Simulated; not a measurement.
The elements of this relaxed trial crystal are hidden behind letters.

```
lattice vectors (Å)
   0.0000    3.3560    3.3560
   3.3560    0.0000    3.3560
   3.3560    3.3560    0.0000
fractional positions
X 0.5000 0.5000 0.5000
Z 0.2500 0.2500 0.2500
Z 0.7500 0.7500 0.7500
```

All numbers below come from DFT PBE, scalar-relativistic, plane waves, PAW. Settings of the last relaxation (3-atom cell): 420 eV, 12×12×12 k points, Gaussian smearing of 0.10 eV, no spin polarisation.

| Property | Result |
| --- | --- |
| Space group | Fm-3m (No. 225) |
| Conventional cell | a = 6.712 Å |
| Volume per atom | 25.20 Å³ |
| Density | 5.94 g/cm³ |
| Formation energy | +0.06 eV/atom |
| Gap on the 12×12×12 mesh of the 3-atom cell | 0 eV (a metal) |

Energies are uncorrected and count from the elements' standard states at the same level.

Task: X is a d-block element of period 5 and Z is a p-block element of period 4. Which elements are they?

Result: X = Cd, Z = Se, so the formula is CdSe2, here in the fluorite type. Density times volume gives a mean mass of 5.94 × 25.20/1.6605 = 90.1 u per atom, and this set has 90.1 u. Among the elements that the hints allow, noble gases aside, only these give it. Cd has 8 Se at 2.91 Å; Se is surrounded by 4 Cd at 2.91 Å and 6 Se at 3.36 Å.

The cell is a metal run without spin; a magnetic state may lie lower. A structure relaxed within its symmetry needn't be a true minimum. Another cell of CdSe2 relaxed alike, in Pa-3 (a Materials Project cell), lies 0.40 eV/atom lower, so this cell isn't the stable form at this level.

Wall-clock times, where recorded: PBE single point (3 atoms), 12 s; PBE cell relaxation (3 runs, 3 to 12 atoms), 24 s to 4.2 min each. They ran on one thread of Intel Xeon at 2.5 GHz (Skylake/Cascade Lake). Launch command: `dft run input.yaml --threads 1 --pin off --max-ram 2560MiB --backend cpu --events-out ev --progress --plain --runs-dir out`. This isn't a like-for-like benchmark. The hosts were shared, so the times are rough. The program was a development build.
